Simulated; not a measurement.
Co3W: how the energy converges with the cutoff

Co3W, P1, a = 3.545 Å, b = 3.584 Å, c = 3.594 Å, α, β, γ = 89.7°, 89.6°, 90.1°. The program: r2SCAN, PAW, cutoff varied, Γ-centred 8×8×8 mesh on 4 atoms, Gaussian smearing 0.10 eV; collinear spin, largest moment 0.5 μB. Single points at one geometry with displaced atoms, the cutoff alone changed; ΔE is the energy at zero smearing over the run at 500 eV. The runs up to 350 eV lie under the cutoff recommended for these PAW datasets.

| cutoff (eV) | ΔE (meV/atom) |
| --- | --- |
| 200 | 17355.04 |
| 250 | ? |
| 300 | 420.79 |
| 350 | 35.20 |

Problem. Assume ΔE falls exponentially with the cutoff, fit y = ln ΔE against x, the cutoff in eV, to the other rows, and predict the missing value.

Solution. y = 9.762, 6.042, 3.561. Means x = 283.3, y = 6.4550; Σ(Δx)² = 11667, ΣΔxΔy = -475.4; the slope is their ratio. y = 18.00 − 0.04075 x, a factor of ten per 57 eV. At 250 eV this gives ΔE = 2471.30 meV/atom. The run gave 3277.99, a ratio of 0.75. Between neighbouring rows the decay runs from a factor of ten per 46 eV to one per 69 eV, so one exponential is only a rough guide.

1 further run of this set didn't finish or converge.

Cost: 5 runs of about 11 core-minutes in all, on Intel Xeon 6975P-C (Granite Rapids) (shared hosts).